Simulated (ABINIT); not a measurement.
# CuPd (Skaergaardite) (Pm-3m) in ABINIT: convergence with k mesh

Aim: find how far k mesh must go before the results for CuPd (Skaergaardite) settle, at PBE. This setting moves, with any that are tied to it; all else stays.

Everything below comes from runs of ABINIT 10.8.3 (patched build). Logs are shortened: lines on timing, memory, paths and dates and some standing lists are left out, and cuts for length are marked. The log counts tension as positive stress, the text compression.

## (1) The structure

It takes space group Pm-3m (No. 221, cubic). Conventional cell: a = 2.988 Å, b = 2.988 Å, c = 2.988 Å, α = 90.00°, β = 90.00°, γ = 90.00°. Pd (site symmetry m-3m) is surrounded by 8 Cu at 2.59 Å. Cu (site symmetry m-3m) is surrounded by 8 Pd at 2.59 Å.

## (2) With k mesh 2 × 2 × 2

run.abi reads:

```
# Pseudopotentials
pp_dirpath "./"
pseudos "Pd_ONCV_PBE-1.2.upf, Cu_ONCV_PBE-1.2.upf"

# Structure
acell 5.6465016604 5.6465016604 5.6465016604
rprim
     1.0000000000     0.0000000000     0.0000000000
     0.0000000000     1.0000000000     0.0000000000
     0.0000000000     0.0000000000     1.0000000000
ntypat 2
znucl 46 29
natom 2
typat 1 2
xred
     0.5000000000     0.5000000000     0.5000000000
     0.0000000000     0.0000000000     0.0000000000

# Plane-wave basis
ecut 40.0

# k points
kptopt 1
ngkpt 2 2 2
nshiftk 1
shiftk 0.0 0.0 0.0

# Exchange and correlation
ixc 11

# Bands and occupations
nband 23
occopt 4
tsmear 0.1 eV

# SCF cycle
nstep 100
tolvrs 1.0e-10

# Output
iomode 3
prtwf 0
prtden 0
prteig 0
prtebands 0
```

Potentials or basis: SG15 NC PBE v1.2.

Command:

```sh
> abinit run.abi > log 2>&1
```

run.abo:

```text
.Version 10.8.3 of ABINIT
 Symmetries : space group Pm -3 m (#221); Bravais cP (primitive cubic)
================================================================================
 Values of the parameters that define the memory need of the present run
     intxc =       0    ionmov =       0      iscf =       7    lmnmax =       6
     lnmax =       6     mgfft =      36  mpssoang =       3    mqgrid =    3001
     natom =       2  nloc_mem =       1    nspden =       1   nspinor =       1
    nsppol =       1      nsym =      48    n1xccc =       0    ntypat =       2
    occopt =       4   xclevel =       2
       mpw =        1096          nfft =       46656          nkpt =           4
================================================================================
================================================================================

--------------------------------------------------------------------------------
------------- Echo of variables that govern the present computation ------------
--------------------------------------------------------------------------------
 -outvars: echo values of preprocessed input variables --------
            acell      5.6465016604E+00  5.6465016604E+00  5.6465016604E+00 Bohr
              amu      1.06420000E+02  6.35460000E+01
             ecut      4.00000000E+01 Hartree
              ixc          11
         kptrlatt        2    0    0      0    2    0      0    0    2
          kptrlen      1.12930033E+01
            natom           2
            nband          23
            ngfft          36      36      36
             nkpt           4
            nstep         100
             nsym          48
           ntypat           2
           occopt           4
           prtden           0
        prtebands           0
           prteig           0
            prtwf           0
          spgroup         221
           tolvrs      1.00000000E-10
           tsmear      3.67493222E-03 Hartree
            typat      1  2
           xangst      1.4939999990E+00  1.4939999990E+00  1.4939999990E+00
                       0.0000000000E+00  0.0000000000E+00  0.0000000000E+00
            xcart      2.8232508302E+00  2.8232508302E+00  2.8232508302E+00
                       0.0000000000E+00  0.0000000000E+00  0.0000000000E+00
             xred      5.0000000000E-01  5.0000000000E-01  5.0000000000E-01
                       0.0000000000E+00  0.0000000000E+00  0.0000000000E+00
            znucl       46.00000   29.00000

================================================================================

 chkinp: Checking input parameters for consistency.

================================================================================
== DATASET  1 ==================================================================

--- !DatasetInfo
iteration_state: {dtset: 1, }
dimensions: {natom: 2, nkpt: 4, mband: 23, nsppol: 1, nspinor: 1, nspden: 1, mpw: 1096, }
cutoff_energies: {ecut:  40.0, pawecutdg:  -1.0, }
electrons: {nelect:   3.70000000E+01, charge:   0.00000000E+00, occopt:   4.00000000E+00, tsmear:   3.67493222E-03, }
meta: {optdriver: 0, ionmov: 0, optcell: 0, iscf: 7, paral_kgb: 0, }
[... 102 lines left out ...]
...

 Integrated electronic density in atomic spheres:
 ------------------------------------------------
 Atom  Sphere_radius  Integrated_density
    1        2.00000         15.40335297
    2        2.00000         17.49217297
================================================================================

 ----iterations are completed or convergence reached----

 Mean square residual over all n,k,spin=   12.904E-09; max=  90.662E-08
 reduced coordinates (array xred) for    2 atoms
       0.500000000000      0.500000000000      0.500000000000
       0.000000000000      0.000000000000      0.000000000000
 rms dE/dt=  0.0000E+00; max dE/dt=  0.0000E+00; dE/dt below (all hartree)
    1       0.000000000000      0.000000000000      0.000000000000
    2       0.000000000000      0.000000000000      0.000000000000

 cartesian coordinates (angstrom) at end:
    1      1.49399999899127     1.49399999899127     1.49399999899127
    2      0.00000000000000     0.00000000000000     0.00000000000000

 cartesian forces (hartree/bohr) at end:
    1     -0.00000000000000    -0.00000000000000    -0.00000000000000
    2     -0.00000000000000    -0.00000000000000    -0.00000000000000
 frms,max,avg= 0.0000000E+00 0.0000000E+00   0.000E+00  0.000E+00  0.000E+00 h/b

 cartesian forces (eV/Angstrom) at end:
    1     -0.00000000000000    -0.00000000000000    -0.00000000000000
    2     -0.00000000000000    -0.00000000000000    -0.00000000000000
 frms,max,avg= 0.0000000E+00 0.0000000E+00   0.000E+00  0.000E+00  0.000E+00 e/A
 length scales=  5.646501660400  5.646501660400  5.646501660400 bohr
              =  2.987999997983  2.987999997983  2.987999997983 angstroms
 Fermi (or HOMO) energy (hartree) =   0.38222   Average Vxc (hartree)=  -0.48701
 Eigenvalues (hartree) for nkpt=   4  k points:
 kpt#   1, nband= 23, wtk=  0.12500, kpt=  0.0000  0.0000  0.0000 (reduced coord)
  -3.70870   -2.71077   -2.14437   -2.14437   -2.14437   -1.45161   -1.45161   -1.45161
   0.06820    0.19786    0.19786    0.28582    0.28582    0.28582    0.33926    0.33926
   0.37146    0.37146    0.37146    0.68593    0.68593    0.68593    0.94775
      occupation numbers for kpt#   1
   2.00000    2.00000    2.00000    2.00000    2.00000    2.00000    2.00000    2.00000
   2.00000    2.00000    2.00000    2.00000    2.00000    2.00000    2.00000    2.00000
   2.00076    2.00076    2.00076    0.00000    0.00000    0.00000    0.00000
 prteigrs : prtvol=0 or 1, do not print more k-points.

--- !EnergyTerms
iteration_state     : {dtset: 1, }
comment             : Components of total free energy in Hartree
kinetic             :  1.27051808104506E+02
hartree             :  8.15758763174381E+01
xc                  : -3.00183162669220E+01
Ewald energy        : -2.20674067486848E+02
psp_core            :  1.21816434065155E+01
local_psp           : -2.19903657208691E+02
non_local_psp       : -5.94400541512682E+01
internal            : -3.09226767285270E+02
'-kT*entropy'       :  8.42045279943739E-05
total_energy        : -3.09226683080742E+02
total_energy_eV     : -8.41448671087362E+03
band_energy         : -2.83079287118078E+01
...

 Cartesian components of stress tensor (hartree/bohr^3)
  sigma(1 1)= -1.02943891E-03  sigma(3 2)=  0.00000000E+00
  sigma(2 2)= -1.02943891E-03  sigma(3 1)=  0.00000000E+00
  sigma(3 3)= -1.02943891E-03  sigma(2 1)=  0.00000000E+00

-Cartesian components of stress tensor (GPa)         [Pressure=  3.0287E+01 GPa]
- sigma(1 1)= -3.02871385E+01  sigma(3 2)=  0.00000000E+00
- sigma(2 2)= -3.02871385E+01  sigma(3 1)=  0.00000000E+00
- sigma(3 3)= -3.02871385E+01  sigma(2 1)=  0.00000000E+00

== END DATASET(S) ==============================================================
================================================================================

 -outvars: echo values of variables after computation  --------
            acell      5.6465016604E+00  5.6465016604E+00  5.6465016604E+00 Bohr
           etotal     -3.0922668308E+02
            fcart     -0.0000000000E+00 -0.0000000000E+00 -0.0000000000E+00
                      -0.0000000000E+00 -0.0000000000E+00 -0.0000000000E+00
           strten     -1.0294389148E-03 -1.0294389148E-03 -1.0294389148E-03
                       0.0000000000E+00  0.0000000000E+00  0.0000000000E+00
           xangst      1.4939999990E+00  1.4939999990E+00  1.4939999990E+00
                       0.0000000000E+00  0.0000000000E+00  0.0000000000E+00
             xred      5.0000000000E-01  5.0000000000E-01  5.0000000000E-01
                       0.0000000000E+00  0.0000000000E+00  0.0000000000E+00
 Calculation completed.
```

Run time: 7.3 s. Hardware: 1 thread of Arm Neoverse V2, shared host; peak memory 0.06 GiB.

What came out:

| Item | Value |
| --- | --- |
| Free energy | -8414.4867 eV |
| Pressure | 30.3 GPa |
| Band gap on the k mesh | none (metal or under the smearing width) |
| Valence electrons inside the program's atomic spheres | Pd 15.40; Cu 17.49 |

## (3) With k mesh 3 × 3 × 3

Edit run.abi of step 2 so:

```diff
@@ -23,3 +23,3 @@
 kptopt 1
-ngkpt 2 2 2
+ngkpt 3 3 3
 nshiftk 1
```

Potentials or basis: SG15 NC PBE v1.2.

Command:

```sh
> abinit run.abi > log 2>&1
```

It took 5.8 s on 1 thread of Arm Neoverse V2, shared host; peak memory 0.06 GiB.

It converged, with:

```
Free energy                                           : -8416.9463 eV
Pressure                                              : 2.0 GPa
Band gap on the k mesh                                : none (metal or under the smearing width)
Valence electrons inside the program's atomic spheres : Pd 15.29; Cu 17.34
```

## (4) With k mesh 4 × 4 × 4

Edit run.abi of step 3 so:

```diff
@@ -23,3 +23,3 @@
 kptopt 1
-ngkpt 3 3 3
+ngkpt 4 4 4
 nshiftk 1
```

Command:

```sh
> abinit run.abi > log 2>&1
```

Run time: 15 s. Hardware: 1 thread of Arm Neoverse V2, shared host; peak memory 0.07 GiB.

Results (log left out):

```
Free energy                                           : -8416.6036 eV
Pressure                                              : 6.4 GPa
Band gap on the k mesh                                : none (metal or under the smearing width)
Valence electrons inside the program's atomic spheres : Pd 15.32; Cu 17.38
```

## (5) With k mesh 5 × 5 × 5

Edit run.abi of step 4 so:

```diff
@@ -23,3 +23,3 @@
 kptopt 1
-ngkpt 4 4 4
+ngkpt 5 5 5
 nshiftk 1
```

Command:

```sh
> abinit run.abi > log 2>&1
```

Run time: 14 s. Hardware: 1 thread of Arm Neoverse V2, shared host; peak memory 0.07 GiB.

It converged, with:

```
Free energy                                           : -8416.7295 eV
Pressure                                              : 3.6 GPa
Band gap on the k mesh                                : none (metal or under the smearing width)
Valence electrons inside the program's atomic spheres : Pd 15.30; Cu 17.36
```

## (6) With k mesh 7 × 7 × 7

Edit run.abi of step 5 so:

```diff
@@ -23,3 +23,3 @@
 kptopt 1
-ngkpt 5 5 5
+ngkpt 7 7 7
 nshiftk 1
```

Potentials or basis: SG15 NC PBE v1.2.

Command:

```sh
> abinit run.abi > log 2>&1
```

Run time: 33 s. Hardware: 1 thread of Arm Neoverse V2, shared host; peak memory 0.07 GiB.

The run converged. Its results:

```
Free energy                                           : -8416.7316 eV
Pressure                                              : 4.4 GPa
Band gap on the k mesh                                : none (metal or under the smearing width)
Valence electrons inside the program's atomic spheres : Pd 15.30; Cu 17.37
```

## (7) With k mesh 8 × 8 × 8

Edit run.abi of step 6 so:

```diff
@@ -23,3 +23,3 @@
 kptopt 1
-ngkpt 7 7 7
+ngkpt 8 8 8
 nshiftk 1
```

Command:

```sh
> abinit run.abi > log 2>&1
```

It took 55 s on 1 thread of Arm Neoverse V2, shared host; peak memory 0.08 GiB.

It converged, with:

```yaml
Free_energy: -8416.7458 eV
Pressure: 4.3 GPa
Band_gap_on_the_k_mesh: none (metal or under the smearing width)
Valence_electrons_inside_the_program's_atomic_spheres: Pd 15.31; Cu 17.37
```

## (8) With k mesh 9 × 9 × 9

Edit run.abi of step 7 so:

```diff
@@ -23,3 +23,3 @@
 kptopt 1
-ngkpt 8 8 8
+ngkpt 9 9 9
 nshiftk 1
```

Command:

```sh
> abinit run.abi > log 2>&1
```

Run time: 54 s. Hardware: 1 thread of Arm Neoverse V2, shared host; peak memory 0.09 GiB.

It converged, with:

* Free energy: -8416.7331 eV
* Pressure: 4.3 GPa
* Band gap on the k mesh: none (metal or under the smearing width)
* Valence electrons inside the program's atomic spheres: Pd 15.30; Cu 17.37

## (9) With k mesh 11 × 11 × 11

Edit run.abi of step 8 so:

```diff
@@ -23,3 +23,3 @@
 kptopt 1
-ngkpt 9 9 9
+ngkpt 11 11 11
 nshiftk 1
```

Potentials or basis: SG15 NC PBE v1.2.

Command:

```sh
> abinit run.abi > log 2>&1
```

Wall time 78 s (1 thread of Arm Neoverse V2, shared host); peak memory 0.1 GiB.

The run converged. Its results:

```yaml
Free_energy: -8416.7419 eV
Pressure: 4.4 GPa
Band_gap_on_the_k_mesh: none (metal or under the smearing width)
Valence_electrons_inside_the_program's_atomic_spheres: Pd 15.30; Cu 17.37
```

## (10) With k mesh 14 × 14 × 14

Edit run.abi of step 9 so:

```diff
@@ -23,3 +23,3 @@
 kptopt 1
-ngkpt 11 11 11
+ngkpt 14 14 14
 nshiftk 1
```

Command:

```sh
> abinit run.abi > log 2>&1
```

It took 3 min on 1 thread of Arm Neoverse V2, shared host; peak memory 0.15 GiB.

It converged, with:

```yaml
Free_energy: -8416.7432 eV
Pressure: 4.3 GPa
Band_gap_on_the_k_mesh: none (metal or under the smearing width)
Valence_electrons_inside_the_program's_atomic_spheres: Pd 15.30; Cu 17.37
```

## (11) Summary

```
      k mesh  energy less the tightest run (meV/atom)  pressure (GPa)  SCF cycles  CPU time (s)  peak memory (GiB)
   2 × 2 × 2                                  1128.23           30.29          25           7.3               0.06
   3 × 3 × 3                                  -101.54            1.99          11           5.8               0.06
   4 × 4 × 4                                    69.77            6.39          14            15               0.07
   5 × 5 × 5                                     6.85            3.64          11            14               0.07
   7 × 7 × 7                                     5.77            4.42          13            33               0.07
   8 × 8 × 8                                    -1.31            4.26          13            55               0.08
   9 × 9 × 9                                     5.05            4.34          12            54               0.09
11 × 11 × 11                                     0.63            4.41          11            78                0.1
14 × 14 × 14                                     0.00            4.29          12           180               0.15
```

Against the tightest run, the energy stays within 1 meV/atom from 11 × 11 × 11 on. Not settled before the last step: the pressure (to 0.1 GPa). Meshes of other sizes hit other points, so gaps and Fermi surfaces needn't settle smoothly. The tightest run that finished is the yardstick and may itself not be fully converged.
